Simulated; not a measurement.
# Sn as a substitutional atom in several crystals

Calculated with a plane-wave PAW code (scalar-relativistic, PAW set soft_2), not measured. Atoms are relaxed in small periodic supercells at the host's cell. Formation energies are those of the neutral defect, with atoms from and to the elements' standard states and no corrections; they are left out where an element with a U changes, an open 4f shell is known to end too high at times, atoms moved far or the cell holds a carrier in a band. Distances are those to the atoms of the nearest element, out to 1.25 times the shortest (mean and range); atoms of other elements can lie among them. They are left out where the atom moved off its site or the cell is too small to hold the shell. Moments under 0.05 μB aren't shown.

```
                     host  gap of the host (eV)  method  host atoms  formation energy (eV)              nearest element, host → defect (Å)  notes
   ZrO2 (group 14), on Zr                   3.6     PBE          24                   5.90  7 O: 2.17 (2.06 to 2.30) → 2.17 (2.06 to 2.42)      b
   ZrO2 (group 14), on Zr                   3.6  PBEsol          24                   5.88  7 O: 2.15 (2.05 to 2.25) → 2.15 (2.04 to 2.33)      b
 BaTiO3 (group 38), on Ti                   2.4     PBE          30                   4.76  6 O: 2.04 (1.85 to 2.27) → 2.09 (2.06 to 2.14)      a
 BaTiO3 (group 38), on Ti                   2.1  PBEsol          30                   4.69  6 O: 2.00 (1.87 to 2.15) → 2.06 (2.04 to 2.08)      a
  TiO2 (group 141), on Ti                   2.1     PBE          30                   4.80  6 O: 1.96 (1.95 to 2.00) → 2.04 (2.02 to 2.08)      a
  TiO2 (group 141), on Ti                   2.1  PBEsol          30                   4.83  6 O: 1.95 (1.93 to 1.98) → 2.02 (2.00 to 2.06)      a
   GaN (group 186), on Ga                   1.9  PBEsol          36                      –                                4 N: 1.95 → 2.08    a c
SrTiO3 (group 221), on Ti                   1.9  PBEsol          35                   5.07                                6 O: 1.95 → 2.01      a
```

Notes: a, atoms kept the symmetry of the start, so a distorted state could lie lower; b, one start alone; c, the neutral cell holds a carrier in a band of the host.

Among the PBEsol rows the formation energy rises in the order BaTiO3 (group 38), on Ti (4.69), TiO2 (group 141), on Ti (4.83), SrTiO3 (group 221), on Ti (5.07), ZrO2 (group 14), on Zr (5.88).

Caveats: small cells.

Time and hardware: 34 of the runs behind this took 1.1 to 57 s of wall time each (median 9.3 s), on 8 threads of various Arm Neoverse and Intel Xeon processors. Among them: PBE single point (3 runs, 24 to 30 atoms), 1.1 to 4 s each; PBEsol single point (5 runs, 24 to 36 atoms), 2.3 to 5.1 s each; PBEsol cell relaxation (5 runs, 4 to 12 atoms), 2.6 to 27 s each; PBEsol phonon run, 16 s; PBE relaxation (3 runs, 24 to 30 atoms), 19 to 31 s each; PBEsol relaxation (6 runs, 24 to 36 atoms), 19 to 57 s each. Launch command: `dft run input.yaml --threads 8 --pin off --max-ram 16384MiB --backend cpu --events-out ev --progress --plain --runs-dir out`. This isn't a like-for-like benchmark. The machines were shared with other jobs. The program was a development build.
